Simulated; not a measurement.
# Bands of NbC

```xyz
2
Lattice="0.0000 2.2000 2.2000 2.2000 0.0000 2.2000 2.2000 2.2000 0.0000" Properties=species:S:1:pos:R:3 pbc="T T T"
Nb    0.0000    0.0000    0.0000
C     2.2000    2.2000    2.2000
```

Atoms are numbered in the order listed.

The geometry is COD entry 1011323, unchecked; take it as a test cell. It is an old determination, and later ones may differ.

Spin polarisation is left out, and whether a magnetic state lies lower isn't shown here.

All numbers below come from DFT, r2SCAN, all-electron LAPW, scalar-relativistic.

Numerical set-up: a Γ-centred 14×14×14 k mesh, Fermi–Dirac smearing of 0.05 eV, basis error target 1 meV/atom, no spin polarisation.

Points in fractions of the reciprocal vectors of this cell: Γ (0, 0, 0), X (0.5, 0, 0.5), U (0.625, 0.25, 0.625), K (0.375, 0.375, 0.75), L (0.5, 0.5, 0.5), W (0.5, 0.25, 0.75). The path joins them by straight lines in the order Γ–X–U–K–Γ–L–W–X; legs that retrace an earlier one aren't tabulated. Energies are in eV from the Fermi level.

Metal or insulator at this level of theory?

No gap opens: metallic or semimetallic.

Tabulate bands 15 to 22, counted from the lowest band of the run, along the path.


| k (1/Å) | point | band 15 | band 16 | band 17 | band 18 | band 19 | band 20 | band 21 | band 22 |
| --- | --- | --- | --- | --- | --- | --- | --- | --- | --- |
| 0.00 | Γ | -14.66 | -1.49 | -1.49 | -1.49 | -0.48 | -0.48 | -0.48 | 0.29 |
| 0.29 |  | -14.30 | -3.22 | -2.10 | -2.10 | -1.91 | 0.44 | 0.63 | 0.63 |
| 0.57 |  | -13.49 | -5.45 | -2.84 | -2.46 | -2.46 | 0.85 | 2.29 | 2.29 |
| 0.86 |  | -13.02 | -6.01 | -3.76 | -2.31 | -2.31 | 1.40 | 3.51 | 3.51 |
| 1.14 |  | -13.23 | -4.98 | -4.39 | -1.86 | -1.86 | 1.90 | 3.71 | 3.71 |
| 1.43 | X | -13.41 | -4.61 | -4.19 | -1.59 | -1.59 | 2.10 | 3.55 | 3.55 |
| 1.53 |  | -13.38 | -4.64 | -4.21 | -1.80 | -1.57 | 2.38 | 3.51 | 3.57 |
| 1.63 |  | -13.27 | -4.75 | -4.28 | -2.29 | -1.49 | 3.07 | 3.41 | 3.61 |
| 1.73 |  | -13.09 | -4.95 | -4.38 | -2.88 | -1.29 | 3.24 | 3.67 | 3.98 |
| 1.83 |  | -12.86 | -5.27 | -4.49 | -3.47 | -0.93 | 3.00 | 3.72 | 5.00 |
| 1.93 | U | -12.59 | -5.68 | -4.61 | -4.00 | -0.41 | 2.72 | 3.75 | 6.06 |
| 2.11 |  | -12.43 | -5.86 | -4.71 | -4.37 | 0.18 | 2.45 | 3.69 | 6.39 |
| 2.28 |  | -12.30 | -5.97 | -4.83 | -4.64 | 1.05 | 1.88 | 3.62 | 6.39 |
| 2.46 |  | -12.30 | -5.97 | -4.83 | -4.64 | 1.05 | 1.88 | 3.62 | 6.39 |
| 2.63 |  | -12.43 | -5.86 | -4.71 | -4.37 | 0.18 | 2.45 | 3.69 | 6.39 |
| 2.81 | K | -12.59 | -5.68 | -4.61 | -4.00 | -0.41 | 2.72 | 3.75 | 6.06 |
| 3.11 |  | -11.85 | -6.86 | -5.11 | -4.85 | 1.63 | 1.73 | 3.50 | 5.48 |
| 3.41 |  | -12.06 | -6.73 | -5.29 | -4.65 | 0.43 | 2.61 | 2.72 | 4.57 |
| 3.72 |  | -13.20 | -5.11 | -4.48 | -3.87 | -0.59 | 1.14 | 1.66 | 3.29 |
| 4.02 |  | -14.25 | -2.92 | -2.73 | -2.60 | -1.26 | -0.31 | 0.50 | 1.74 |
| 4.32 | Γ | -14.66 | -1.49 | -1.49 | -1.49 | -0.48 | -0.48 | -0.48 | 0.29 |
| 4.57 |  | -14.38 | -2.61 | -2.27 | -2.27 | -0.98 | -0.98 | 0.15 | 2.12 |
| 4.82 |  | -13.61 | -4.33 | -3.75 | -3.75 | -0.30 | -0.30 | 0.83 | 4.52 |
| 5.06 |  | -12.52 | -6.04 | -4.88 | -4.88 | 0.76 | 0.76 | 1.66 | 6.91 |
| 5.31 |  | -11.36 | -7.52 | -5.57 | -5.57 | 1.84 | 1.84 | 2.89 | 7.67 |
| 5.56 | L | -10.68 | -8.29 | -5.81 | -5.81 | 2.34 | 2.34 | 3.97 | 6.19 |
| 5.76 |  | -10.91 | -8.06 | -5.68 | -5.62 | 2.03 | 2.30 | 3.80 | 6.81 |
| 5.96 |  | -11.43 | -7.45 | -5.32 | -5.25 | 1.57 | 2.06 | 3.56 | 7.55 |
| 6.16 |  | -11.97 | -6.63 | -4.96 | -4.87 | 1.41 | 1.64 | 3.56 | 6.96 |
| 6.37 |  | -12.35 | -5.78 | -4.84 | -4.66 | 1.51 | 1.52 | 3.61 | 6.22 |
| 6.57 | W | -12.49 | -5.24 | -4.81 | -4.81 | 1.62 | 1.62 | 3.56 | 5.73 |
| 6.71 |  | -12.60 | -4.97 | -4.87 | -4.68 | 0.74 | 2.40 | 3.56 | 5.22 |
| 6.85 |  | -12.85 | -4.85 | -4.52 | -4.22 | -0.12 | 2.99 | 3.56 | 4.46 |
| 7.00 |  | -13.13 | -4.77 | -4.36 | -3.18 | -0.87 | 3.35 | 3.55 | 3.55 |
| 7.14 |  | -13.34 | -4.66 | -4.24 | -2.12 | -1.39 | 2.60 | 3.51 | 3.55 |
| 7.28 | X | -13.41 | -4.61 | -4.19 | -1.59 | -1.59 | 2.10 | 3.55 | 3.55 |

Time and hardware: the run behind this (2 atoms in its input) needed 29 s on one thread of Arm Neoverse V1, with a peak memory of 0.45 GiB. Command: `dft run input.yaml --threads 1 --pin off --max-ram 2048MiB --backend cpu --events-out ev --progress --plain --runs-dir out`. The host was shared, and the program was a development build.
